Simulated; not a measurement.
# GaN with arsenic replacing N: what each run costs

GaN with arsenic replacing N, neutral cell. Cell: 48 atoms, space group P1, a = 6.360 Å, b = 9.540 Å, c = 10.332 Å, α = 90.00°, β = 90.00°, γ = 120.00°.

All runs are DFT with the program on 4 threads of Arm Neoverse V1 (aarch64; 8 cores open to the job, memory cap 8.0 GiB, no GPU), a shared host.

**Question.** Rank the runs by wall time, shortest first.
A. single point at relaxed positions, r2SCAN, 500 eV, 4×3×2 k-points, smearing 0.01 eV
B. single point, PBE, 420 eV, 4×3×2 k-points, smearing 0.01 eV
C. relaxation of the ions, PBE, 420 eV, 4×3×2 k-points, smearing 0.01 eV

**Answer.** B (2.3 min, 3.7 GiB), A (4.8 min, 5.3 GiB), C (7.4 min, 4.3 GiB).
